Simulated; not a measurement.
Ti on a Bi site in Bi₂Te₃

These are results of an electronic-structure code, DFT PBE, scalar-relativistic, plane waves, PAW, not measurements. Run with 420 eV cutoff, 2×2×2 k-mesh, Gaussian smearing of 0.01 eV, collinear spin.

Host crystal, relaxed:

```yaml
crystal:
  lattice:
    - [2.22331, 1.28363, 10.71866]
    - [-2.22331, 1.28363, 10.71866]
    - [0.00000, -2.56725, 10.71866]
  atoms:
    - { symbol: Bi, position: [0.60277, 0.60277, 0.60277] }
    - { symbol: Bi, position: [0.39723, 0.39723, 0.39723] }
    - { symbol: Te, position: [0.78402, 0.78402, 0.78402] }
    - { symbol: Te, position: [0.00000, 0.00000, 0.00000] }
    - { symbol: Te, position: [0.21598, 0.21598, 0.21598] }
```

Supercell of 35 atoms, rows in host cell vectors: -1 3 -2; 2 1 -3; 0 1 -2. Atoms relax at the host's cell, keeping the symmetry that the supercell leaves at the site. The cell is small, so energies carry finite-size errors of tenths of an eV. The host's Kohn–Sham gap is 0.54 eV. Atoms are taken from and returned to the elements' standard states.

Spin-orbit coupling is left out, which matters for the bands and energies of heavy elements.

Defect: Ti on a Bi site set at (0.603, 0.603, 0.603) of the host cell. Before relaxation its nearest neighbours are 3 Te at 3.09 Å, 3 Te at 3.29 Å.

| charge | E_f at the valence band top (eV) | moment (μB) | largest move (Å) | atoms near the site |
| --- | --- | --- | --- | --- |
| 0 | -0.61 | 0.94 | 0.42 | 3 Te at 2.84 Å, 3 Te at 2.91 Å |

Fractional moments come from partly filled bands of the small cell.

Run times: 5 of the runs behind this (inputs of 2 to 35 atoms) needed 5.6 s to 5.8 min of wall time each (median 20 s), on 1 to 4 threads of Intel Xeon 6975P-C (Granite Rapids), where recorded. Of these: PBE single point, 20 s on 4 threads; PBE relaxation, 5.8 min on 4 threads. This isn't a like-for-like benchmark. Some machines were shared with other jobs. The program was a development build.
